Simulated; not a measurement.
Crystal: ScF3.

```
CELL_PARAMETERS angstrom
4.01245 0.00000 0.00000
0.00000 4.01245 0.00000
0.00000 0.00000 4.01245
ATOMIC_POSITIONS crystal
Sc 0.00000 0.00000 0.00000
F 0.00000 0.00000 0.50000
F 0.00000 0.50000 0.00000
F 0.50000 0.00000 0.00000
```

Base run:

* Program: an electronic-structure code
* Functional: PBE
* Potentials or basis: built-in PAW
* Cutoff: 420 eV (not typed: the program's choice for these potentials)
* k mesh: 7 × 7 × 7
* Occupations: fermi-dirac, width 0.05 eV
* Spin: no spin polarisation

Its results: band gap on the k mesh 6.37 eV, indirect (least direct gap 6.87 eV); pressure 3.7 GPa.

Problem. The run is repeated on the same cell with these changes: functional from PBE to rPW86-PBE. What comes out?

Solution. Band gap on the k mesh 6.35 eV, indirect (least direct gap 6.85 eV); pressure 5.1 GPa.

Caveats: the PAW data sets come from PBE, with cores solved anew for the run's functional, which leaves a small shift of forces and pressure (some runs).

Wall time of the runs with 4 atoms in the input: PBE band structure, 3.4 s; rPW86-PBE band structure, 3.7 s. They ran on 2 threads of Arm Neoverse V1. The times give a sense of scale, and aren't a controlled comparison. The hosts were shared, and the program was a development build.
